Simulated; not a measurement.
**NaLaSiO₄ — ¹³⁹La NMR of the central transition**

Cell: a computed structure from the Materials Project (it need not be an observed phase), atoms as given.

Space group Pnma (No. 62); a = 7.1463, b = 5.5042, c = 9.6105 Å.

```
site  Wyckoff  site symmetry       x       y       z
  Na       4c            .m.  0.1687  0.2500  0.4201
  La       4c            .m.  0.4911  0.2500  0.6934
  Si       4c            .m.  0.2342  0.2500  0.0810
 O13       8d              1  0.3050  0.4963  0.1609
 O21       4c            .m.  0.0028  0.2500  0.0763
 O25       4c            .m.  0.8106  0.2500  0.5815
```

One atom of each set is listed.

The numbers come from a DFT calculation (r2SCAN, plane waves and PAW, scalar-relativistic, 500 eV cutoff, Γ-centred 3×4×2 k-points, Fermi–Dirac smearing 0.02 eV).

¹³⁹La has I = 7/2 and Q = 206.0 mb (Pyykkö 2018); at 7.05 T its Larmor frequency is ν₀ = 42.7 MHz (from the bare nuclear moment; shielding lowers the observed one by a per cent or two). Only the quadrupole interaction is simulated: positions count from each site's isotropic chemical shift, and shift anisotropy, dipolar and J coupling are left out.

Problem. Simulate the second-order pattern (static powder, Gaussian broadening 100 kHz) of site La (9 O at 2.46–2.97 Å).

Solution. The calculation gives C_Q = 80.6 MHz and η = 0.71, so ν_Q = 5.76 MHz and the centre of gravity lies at -10583 ppm (-452 kHz).

offset (kHz), height and a bar:
```
  -2390.4          0 
  -2230.2         12 ####
  -2070.0         35 ###########
  -1909.8         37 ###########
  -1749.5         39 ############
  -1589.3         41 ############
  -1429.1         44 #############
  -1268.9         47 ##############
  -1108.7         50 ###############
   -948.4         55 ################
   -788.2         61 ##################
   -628.0         70 #####################
   -467.8         91 ###########################
   -307.5         97 #############################
   -147.3         83 #########################
     12.9         82 #########################
    173.1         83 #########################
    333.3        100 ##############################
    493.6         51 ###############
    653.8         39 ############
    814.0         35 ##########
    974.2         32 #########
   1134.5         11 ###
   1294.7          0
```

The largest force is 0.6 eV/Å, so the atoms aren't at the calculated equilibrium and relaxing them would move these values. Without spin–orbit coupling (the program notes it for La) the gradients can shift by some per cent, and by up to a factor of two, as the program warns.

The run behind this (28 atoms in its input) took 2.4 min on one thread of Arm Neoverse V1. The command was `dft run input.yaml --threads 1 --pin off --max-ram 2560MiB --backend cpu --events-out ev --progress --plain --runs-dir out`. The host was shared, so the time is rough. The program was a development build.
